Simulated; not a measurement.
**TiCo: the effect of fixed moment**

The system is TiCo.

```
Co Ti
1.0
     2.98611    0.00000    0.00000
     0.00000    2.98611    0.00000
     0.00000    0.00000    2.98611
Co Ti
1 1
Direct
  0.50000 0.50000 0.50000
  0.00000 0.00000 0.00000
```

The cell comes from a database or a generator and needn't be the stable form of this composition.

Alike in all runs:

- Program: an electronic-structure code
- Task: single point
- Functional: PBEsol
- Potentials or basis: built-in PAW
- Cutoff: 420 eV (not typed: the program's choice for these potentials)
- k mesh: 8 × 8 × 8
- Occupations: fermi-dirac, width 0.05 eV

```csv
fixed moment,spin,starting moments,energy over the lowest run (meV/atom),pressure (GPa)
0,"collinear spin, program default start",-,0.6,-9.5
0.8,"collinear spin, ferromagnetic start","[0.5333333333, 0.2666666667] μB",0.0,-7.3
1.5,"collinear spin, ferromagnetic start","[1.0, 0.5] μB",89.6,-5.2
2.2,"collinear spin, ferromagnetic start","[1.4666666667, 0.7333333333] μB",?,?
3,"collinear spin, ferromagnetic start","[2.0, 1.0] μB",600.3,5.0
3.8,"collinear spin, ferromagnetic start","[2.5333333333, 1.2666666667] μB",998.9,11.9
4.5,"collinear spin, ferromagnetic start","[3.0, 1.5] μB",1431.2,18.8
6,"collinear spin, ferromagnetic start","[4.0, 2.0] μB",2798.0,37.3
```

What does the run with fixed moment 2.2 give?

Energy over the lowest run 308.4 meV/atom; pressure -0.9 GPa.

Worked out: A parabola through the other rows of the energy over the lowest run, of slope 316 meV/atom per unit of fixed moment there, gives 261.3 meV/atom, against the run's 308.4. A parabola through the other rows of the pressure, of slope 6.21 GPa per unit of fixed moment there, gives -0.8 GPa, against the run's -0.9.

Caveats: the total moment is fixed, so each spin has its own Fermi level; the PAW data sets come from PBE, with cores solved anew for the run's functional, which leaves a small shift of forces and pressure; the thresholds are loose for stress; the pressure on the cell as given is tens of GPa (some runs).

Runs at the PBE level aren't shown here.

Run times: 8 timed runs behind this (PBEsol single point; inputs of 2 atoms) took 0.92 to 2.1 s of wall time each (median 1.8 s), on 2 threads of Arm Neoverse V2. Launch command: `dft run input.yaml --threads 2 --pin off --max-ram 5632MiB --backend cpu --events-out ev --progress --plain --runs-dir out`. The hosts were shared with other jobs. The program was a development build.
